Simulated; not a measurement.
This script drives the program through its Python package.

The script reads `POSCAR`:
```text
Cu3Sn
1.0
   0.00000000    3.08302500    3.08302500
   3.08302500    0.00000000    3.08302500
   3.08302500    3.08302500    0.00000000
Cu Sn
3 1
Direct
   0.50000000    0.50000000    0.50000000
   0.75000000    0.75000000    0.75000000
   0.25000000    0.25000000    0.25000000
   0.00000000    0.00000000    0.00000000
```

`slab_cu3sn.py`:
```python
'''A surface of Cu3Sn: energy and work function.'''

import dft
from ase.build import surface
from ase.io import read
import numpy as np

atoms = read('POSCAR', format='vasp')
# the plane is named in the basis of this cell
slab = surface(atoms, (1, 1, 1), 3, vacuum=6.0)
slab.pbc = True

print(slab.get_chemical_formula(), 'area {:.3f} A^2, cell height {:.2f} A'.format(np.linalg.norm(np.cross(slab.cell[0], slab.cell[1])), slab.cell[2, 2]))


def prepared(structure):
    return (
        dft.Crystal.from_ase(structure).calculation()
        .functional(dft.Functional.LDA)
        .basis(510)
        .occupations('Gaussian', width=0.1)
    )


base = prepared(slab).kpoints(5, 5, 1).electric_field(axis=3, dipole_correction=True).potential().forces()
done = base.run(threads=1, backend='cpu')
rep = done.report

print(f'slab free energy {rep["free_energy_ev"]:.4f} eV, Fermi level {rep["fermi_energy_ev"]:.3f} eV')
for key, value in rep['work_function'].items():
    if isinstance(value, float):
        print(f'{key:34s} {value:12.5f}')

# two faces, so half the excess energy for each
bulk = prepared(atoms).kpoints(6, 6, 6).run(threads=1, backend='cpu').report
excess = rep['free_energy_ev'] - bulk['free_energy_ev'] * len(slab) / len(atoms)
area = np.linalg.norm(np.cross(slab.cell[0], slab.cell[1]))
print(f'mean surface energy {excess / (2 * area) * 16.02177:.3f} J/m^2 ({1000 * excess / (2 * area):.1f} meV/A^2)')

print('z (A) and force along z (eV/A)')
for site, force in sorted(zip(done.lattice.sites, rep['forces_ev_ang']), key=lambda pair: pair[0].position_ang[2]):
    print(f'{site.symbol:3s} {site.position_ang[2]:8.3f} {force[2]:9.4f}')
```

It is started by `python slab_cu3sn.py`. How long does it take on 1 thread of Arm Neoverse V2 (shared host), and how much memory does it need?

It took about 54 s, with a peak of 0.9 GiB, for 2 runs of the engine.

Output of `python slab_cu3sn.py`:
```text
Cu9Sn3 area 16.463 A^2, cell height 21.79 A
RunWarning: efield: at this solve's end the planar-averaged density reaches 3.56e-5 e/Å³ inside the ramp window [0.9041, 0.0959] (bound 1e-5 e/Å³); the window's nearer edge stands 3.91 Å from this solve's nearest atom along the axis. Its work functions, free [...]
RunWarning: The output density's exchange-correlation potential varies sharply where the density is thin. Do not read a vacuum level from v_tot or v_xc, or from such a field of the output density. On a cell that repeats whose density bears no net charge and [...]
slab free energy -76635.3480 eV, Fermi level 4.980 eV
ramp_position                           0.95000
ramp_width                              0.10000
amplitude_v_ang                         0.00000
dipole_field_v_ang                      0.00890
dipole_moment_e_ang                     0.01764
phi_plus_ev                             4.61099
phi_minus_ev                            4.80499
vacuum_level_plus_ev                    9.59071
vacuum_level_minus_ev                   9.78471
flatness_plus_ev_ang                    0.00345
flatness_minus_ev_ang                   0.00356
ramp_density_extremum_e_ang3            0.00004
ramp_density_minimum_e_ang3            -0.00000
ramp_density_bound_e_ang3               0.00001
ramp_density_effective_e_ang3           0.00004
plane_spacing_ang                       0.13451
mean surface energy 1.648 J/m^2 (102.9 meV/A^2)
z (A) and force along z (eV/A)
Sn     6.000    0.5610
Cu     6.890    0.4019
Cu     7.780   -0.1781
Cu     8.670    0.0821
Sn     9.560   -0.0920
Cu    10.450    0.0548
Cu    11.340    0.0556
Cu    12.230    0.1466
Sn    13.120    0.3048
Cu    14.010    0.4663
Cu    14.900   -0.3217
Cu    15.790   -1.4813
```
(Warnings from the package without file and line, shortened.)

What to keep in mind:
- Absolute energies stand on the zero of these potentials, so only differences at equal settings mean something. A total without «per atom» is that of the whole cell that was run.
- No spin polarisation was allowed.
- The density doesn't vanish in the vacuum (a short gap or a low cutoff), which blurs the vacuum level.
- For a metal this k-point mesh is coarse: on a finer one energies can move by several to tens of meV an atom and pressures by half a GPa or more, differences at one mesh by less.
- The zero of the levels is a convention of the potentials, so an absolute Fermi energy is no work function.
- This cell is a computed structure, which may not be the phase found in nature.
- The slab is thin and cut from the structure as given; a cut can leave two unlike or polar faces, and the surface energy is then their mean. Miller indices refer to the vectors of the cell as typed, and the lattice isn't relaxed for this functional, so relaxation and surface energy can hold strain.
